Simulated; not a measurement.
## Compressing InBi: a fit and a missing row

InBi, P4/nmm, a = 4.969 Å, c = 5.053 Å. The structure is a COD entry; whether it is the stable form wasn't checked. The program: PBE, PAW, 420 eV, Γ-centred 8×8×10 mesh on 4 atoms, Gaussian smearing 0.10 eV; no spin polarisation. Shape and atoms are relaxed at each volume; pressure is positive in compression.

```
V (Å³/atom) P (GPa)
     27.448        ?
     28.383     4.08
     29.319     2.45
     30.255     1.12
     31.190    -0.01
     32.126    -0.83
     33.062    -1.43
     34.309    -2.03
```

**Question.** Take V0 = 31.190 Å³/atom, count pressures from its P0 = -0.01 GPa, fit the third-order Birch–Murnaghan form to the other rows, and predict the missing pressure.

**Answer.** With the Eulerian strain f = ½[(V0/V)^(2/3) − 1] and y = (P − P0)/[3f(1 + 2f)^(5/2)], the form is the line y = B0 + 1.5 B0 (B0′ − 4) f. Rows (f, y): 0.03244, 35.9; 0.02105, 35.1; 0.01025, 34.9; -0.00976, 29.4; -0.01906, 27.4; -0.03078, 25.6. Means f = 0.0006900, y = 31.383; Σ(Δf)² = 0.003004, ΣΔfΔy = 0.5341; the slope is their ratio. y = 31.26 + 177.8 f GPa, so B0 = 31.3 GPa and B0′ = 4 + 2 × (177.8)/(3 × 31.26) = 7.79. At V = 27.448, f = 0.04447, y = 39.17 and P = 6.46 GPa. The run gave 6.02 GPa, so the fit is 0.44 GPa too high, 5.5 % of the span of the series, against an rms of 0.06 GPa on the fitted rows. The row lies outside the fitted range. The points of y bend away from a line: a fourth-order term fitted to them gives P = 6.09 GPa at this row's volume (the line 6.46, the run 6.02).

Spin–orbit coupling is left out, which can shift energies with elements as heavy as these.

Wall-clock times with 4 atoms in the input, where recorded: PBE fixed-volume relaxation (7 runs), 84 s to 2.2 min each; PBE cell relaxation, 2.4 min. They ran on one thread of Arm Neoverse V2. Launch command: `dft run input.yaml --threads 1 --pin off --max-ram 2560MiB --backend cpu --events-out ev --progress --plain --runs-dir out`. The times give a sense of scale, and aren't a controlled comparison. The hosts were shared with other jobs. The program was a development build.
